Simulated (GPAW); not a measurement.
Crystal: AlN.

```
CELL_PARAMETERS angstrom
3.11300 0.00000 0.00000
-1.55650 2.69594 0.00000
0.00000 0.00000 4.98100
ATOMIC_POSITIONS crystal
Al 0.66667 0.33333 0.50000
Al 0.33333 0.66667 0.00000
N 0.66667 0.33333 0.88000
N 0.33333 0.66667 0.38000
```

* Program: GPAW 26.7.0
* Task: relaxation of cell and atoms
* Functional: PBE
* Potentials or basis: GPAW PAW data sets (gpaw-data 1.2.1)
* Cutoff: 800 eV
* Basis: pw
* k mesh: 7 × 7 × 5
* Occupations: fermi-dirac, width 0.05 eV
* Spin: no spin polarisation

At the start: pressure 4.6 GPa; volume 10.45 Å³/atom.

Task: How do energy, volume and symmetry change on relaxing?

Result: Over 6 steps the energy falls by 4.6 meV/atom and the volume is 10.69 Å³/atom (+2.3 %); space group P6_3mc (No. 186, to 0.05 Å).

The path:
```csv
step,energy change (eV),largest force (eV/Å),pressure (GPa),volume (Å³)
1,0.0000,0.1335,4.62,41.80
2,-0.0050,0.0750,3.92,41.94
3,-0.0163,0.0851,1.05,42.52
4,-0.0173,0.0741,0.49,42.64
5,-0.0183,0.0249,-0.05,42.76
6,-0.0184,0.0053,-0.04,42.76
```

Final structure:
```cif
data_structure
_symmetry_space_group_name_H-M 'P 1'
_symmetry_Int_Tables_number 1
_cell_length_a 3.1355
_cell_length_b 3.1355
_cell_length_c 5.0223
_cell_angle_alpha 90.000
_cell_angle_beta 90.000
_cell_angle_gamma 120.000
_cell_volume 42.76
loop_
_atom_site_label
_atom_site_type_symbol
_atom_site_fract_x
_atom_site_fract_y
_atom_site_fract_z
_atom_site_occupancy
Al1 Al 0.66667 0.33333 0.49914 1
Al2 Al 0.33333 0.66667 0.99914 1
N1 N 0.66667 0.33333 0.88088 1
N2 N 0.33333 0.66667 0.38087 1
```

Caveat: the real-space grid changes only in steps as the cell moves.

Run time: the PBE cell relaxation behind this (4 atoms in its input) needed 98 s on one thread of Arm Neoverse V2. The host was shared with other jobs.
